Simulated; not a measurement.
Sb2Os, one cell by several methods

```
CELL_PARAMETERS angstrom
5.93810 0.00000 0.00000
0.00000 6.69610 0.00000
0.00000 0.00000 3.20440
ATOMIC_POSITIONS crystal
Sb 0.18045 0.35889 0.00000
Sb 0.81955 0.64111 0.00000
Sb 0.68045 0.14111 0.50000
Sb 0.31955 0.85889 0.50000
Os 0.00000 0.00000 0.00000
Os 0.50000 0.50000 0.50000
```

Atom numbers follow the list: Sb1, Sb2, Sb3, Sb4, Os5, Os6.

The geometry is COD entry 4340967, unchecked; take it as a test cell.

No spin–orbit coupling, which matters for the heavy atoms here.

Levels of theory: DFT, PBE, PAW with the program's default frozen-core files, scalar-relativistic; DFT, PBE, all-electron PAW with datasets made for the crystal, scalar-relativistic; DFT, PBE, all-electron LAPW, scalar-relativistic.

For PAW: a Γ-centred 5×4×9 k mesh, Fermi–Dirac smearing of 0.03 eV, cutoff 420 eV, no spin polarisation. The crystal-made all-electron datasets (AE datasets) take a cutoff of 440 eV at this cell. LAPW targets a basis error of 0.5 meV/atom. The runs share mesh, smearing and spin set-up. Plane-wave (PAW) pressures include the program's estimate of the Pulay term.

Stress and pressure are positive in compression.

Levels count from the top of the valence band.

```
                      quantity     PAW  AE datasets    LAPW
                pressure (GPa)    5.42         5.42    5.41
               stress xx (GPa)    6.11         6.10    6.10
               stress yy (GPa)    4.97         4.97    4.97
               stress zz (GPa)    5.18         5.17    5.17
        force on Sb1, y (eV/Å)  -0.126       -0.123  -0.123
                 band gap (eV)   0.352        0.355   0.355
highest filled level at X (eV)  -0.562       -0.563  -0.563
  lowest empty level at X (eV)   3.025        3.027   3.027
highest filled level at T (eV)  -0.400       -0.401  -0.401
  lowest empty level at T (eV)   1.103        1.108   1.108
highest filled level at S (eV)  -0.444       -0.445  -0.445
  lowest empty level at S (eV)   1.718        1.720   1.720
```

Timing: 3 timed runs behind this (inputs of 6 atoms) needed 28 s to 1.7 min of wall time each, on 2 threads (processor not recorded). The program was a development build.
